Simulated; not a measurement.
CeAs, settings compared

input.yaml:

```yaml
crystal:
  lattice:
    - [0.0, 3.030415, 3.030415]
    - [3.030415, 0.0, 3.030415]
    - [3.030415, 3.030415, 0.0]
  atoms:
    - { symbol: Ce, position: [0.0, 0.0, 0.0] }
    - { symbol: As, position: [0.5, 0.5, 0.5] }
  symmetry: { tolerance: 0.0003 }
kpoints:
  mp_grid: { grid: [5, 5, 5], shift: [0, 0, 0] }
magnetization:
  spin_polarized: false
scf:
  occupations: { method: fermi_dirac }
hamiltonian:
  pseudopotentials: { kind: paw }
  xc: pbe
basis:
  ecutwfc: 420
output:
  forces: true
  stress: true
  eigenvalues: true
  write_density: true
  write_potential: true
  elf: true
  volumetric_format: npy
relax:
  max_steps: 40
  cell: {}
```

Launch command:

```bash
dft run input.yaml --threads 1 --pin off --max-ram 2560MiB --backend cpu --events-out ev --progress --plain --runs-dir out
```

Origin of the cell: a database entry, scaled a little.

The smearing width isn't typed, so it takes its default of 0.1 eV.

Output of this run (shortened):

```
band count auto-derived: 24 (N_el = 27.0; filled up to band 14; 18 by the electrons, moments and atoms)
Pseudopotentials: kind: paw
Pseudopotential: Ce, paw, valence charge 12, recommended cutoff 420 eV (normal), Ce.paw
Pseudopotential: As, paw, valence charge 15, recommended cutoff 420 eV (normal), As.paw
Functional definition: PBE
  exchange = pbe_x(kappa = kappa, mu = beta*pi^2/3)
  correlation = pbe_c(beta = beta)
Crystal: 2 atoms, lattice volume = 55.659 Å³
Basis set: ecut = 420 eV, 1067 PW (Γ), exchange–correlation on 60×60×60 points (8 copies of the dense FFT grid, shifted against one another)
Bands: 24, of which v1, the nominal top of the filled ones, is band 14 counted from 1 (13 counted from 0)
Symmetry: 48 space group operations
Space group: Fm-3m (ITA 225), of the structure as read, at distance tolerance 1.1e-3 Å
[… 5 lines left out …]
Initial density: superposition of atomic densities (neutral atoms: chi_scale 0, normalization atom), corrected by the library's trained network
Functional: x = pbe(κ = 0.804, μ = 0.219515), c = pbe(β = 0.066725)
SCF iter   1: F=—  HF=-11434.634819 eV  Δρ=4.21e-3  dr2=1.05e-2
SCF iter   2: F=—  HF=-11434.633936 eV  Δρ=2.26e-3  dr2=3.22e-3
SCF iter   3: F=—  HF=-11434.633741 eV  Δρ=1.81e-4  dr2=1.41e-5
SCF iter   4: F=—  HF=-11434.633734 eV  Δρ=8.17e-5  dr2=5.51e-6
SCF iter   5: F=—  HF=-11434.633732 eV  Δρ=2.98e-5  dr2=8.49e-7
SCF iter   6: F=-11434.633732 eV  HF=-11434.633732 eV  Δρ=1.09e-5  dr2=9.71e-8
relax step   1: F+E_penalty+E_count = -11434.633732 eV  Δ(F+E_penalty+E_count) = +0.000e0 eV  max|allowed force component| = 0.0 eV/Å  Δτ_max = 0.0000 Å  P = -2.463 GPa  Ω = 55.659 Å³  (6 SCF […]
relax step   2: F+E_penalty+E_count = -11434.641960 eV  Δ(F+E_penalty+E_count) = -8.228e-3 eV  max|allowed force component| = 0.0 eV/Å  Δτ_max = 0.0000 Å  P = +2.075 GPa  Ω = 51.903 Å³  energ […]
relax step   3: F+E_penalty+E_count = -11434.651502 eV  Δ(F+E_penalty+E_count) = -9.541e-3 eV  max|allowed force component| = 0.0 eV/Å  Δτ_max = 0.0000 Å  P = -0.135 GPa  Ω = 53.555 Å³  energ […]
relax step   4: F+E_penalty+E_count = -11434.651557 eV  Δ(F+E_penalty+E_count) = -5.520e-5 eV  max|allowed force component| = 0.0 eV/Å  Δτ_max = 0.0000 Å  P = -0.004 GPa  Ω = 53.449 Å³  energ […]
relax step   5: F+E_penalty+E_count = -11434.651395 eV  Δ(F+E_penalty+E_count) = +1.622e-4 eV  max|allowed force component| = 0.0 eV/Å  Δτ_max = 0.0000 Å  P = -0.007 GPa  Ω = 53.449 Å³  stress off target by 6.52e-3 GPa […]
SCF 5 converged in 6 iterations: F = -11434.651395 eV  dr2 = 5.58e-13
basis re-selected at this cell: Δ(F+E_penalty+E_count) = +1.622e-4 eV, ΔP = -0.002 GPa vs the last step (what re-selecting the basis moved, of the pressure what is left beyond the Pulay corre […]
SCF converged after 6 iterations
Free energy (F): -11434.651395 eV
Harris-Foulkes:  -11434.651395 eV  (|F-HF|=3.64e-12)
Internal energy: -11434.443228 eV  (E = F + TS)
E sigma→0 (E₀):  -11434.547311 eV
Entropy (-TS):   -0.208167 eV (-104.083 meV/atom)
Fermi energy:    11.834146 eV
--- Per-component energies (eV) ---
  E_band       = -233.881604
  E_kinetic    = 476.370447
  E_local      = -2203.768047  (includes V_loc(G=0)·N_el)
  E_nonlocal   = -715.798407
  E_hartree    = 1134.633783
  E_xc         = -304.130188
  E_vxc        = -329.172564  (∫ρ·V_xc dr)
  E_paw        = -7312.304418  (= ΣΔE_a)
  E_vpaw       = 269.219378  (= ΣTr[D̂ρ^β])
  E_aug_tail   = 0.000008  (compensation charges beyond the density's cutoff)
  E_ewald      = -2509.446407
  E_smearing   = -0.208167  (= −TS)
  Σ components = -11434.651395   (vs F -11434.651395, Δ=0.00e0)
--- Forces (eV/Å), atoms counted from 1 ---
  atom   1  Ce     0.000000    -0.000000     0.000000
  atom   2  As     0.000000    -0.000000     0.000000
  max |Σ_I F_I| component: 0.0 eV/Å
--- Stress (GPa, compression-positive) ---
       -0.006522      -0.000000      -0.000000
       -0.000000      -0.006522       0.000000
       -0.000000       0.000000      -0.006522
  P = ⅓ Tr σ = -0.0065 GPa (-0.065 kbar)
--- Relaxed structure (4 steps of the walk, 4 accepted, 1 SCFs on fresh bases) ---
  F+E_penalty+E_count = -11434.651395 eV   max|allowed force component| = 0.0 eV/Å   (the final SCF, on the basis selected at the relaxed cell)
  cell:  # Å, volume = 53.4489 Å³
    - [0.0, 2.989759, 2.989759]
    - [2.989759, 0.0, 2.989759]
    - [2.989759, 2.989759, 0.0]
  atoms:
    - { symbol: Ce, position: [0.0, 0.0, 0.0] }
    - { symbol: As, position: [0.5, 0.5, 0.5] }
```

The same input was run again with these changes:

1. `scf.lower_state_search` default → standard
2. `relax.f_tol` default → 0.05; `relax.max_displacement` default → 0.5; `scf.occupations.method` fermi_dirac → tetrahedron
3. `basis.xc_grid` default → 3; `crystal.symmetry` { tolerance: 0.0003 } → { detect: false }
4. `scf.convergence.dr2_threshold` default → 1.0e-08; `hamiltonian.xc` pbe → lda

| run | end | SCF iterations | volume (Å³/atom) | max force component (eV/Å) | moment (μB) | ΔE(σ→0) (meV/atom) |
| --- | --- | --- | --- | --- | --- | --- |
| base | converged | 30 | 26.72 | 0.000 | – | 0 |
| 1 | converged | 36 | 26.72 | 0.000 | – | 0.00 |
| 2 | converged | 52 | 26.27 | 0.000 | – | -0.28 |
| 3 | converged | 32 | 26.72 | 0.000 | – | -0.01 |
| 4 | converged | 46 | 24.90 | 0.000 | – | – |

Energies are compared only where functional, datasets, charge and starting cell are the same.

Caveats of the base run: f shells without a U or exact exchange are poorly placed; no spin polarisation, so a magnetic state may lie lower; no spin-orbit coupling, though heavy elements are present; the k mesh is coarse if the cell is a metal; the relaxation held the start's symmetry, so the end may be a saddle point.

Run 1: the end state was compared with a single point and may differ.
Run 2: forces and stress under tetrahedra may miss the slope of the energy.
Run 3: the displaced walk ended near the symmetry of the start; the program displaced the start to leave a saddle point.

The base run ran for 3.5 s on 1 thread of Intel(R) Xeon(R) Platinum 8559C (Emerald Rapids) (shared host), peak memory 0.39 GiB, from the program's own first density.
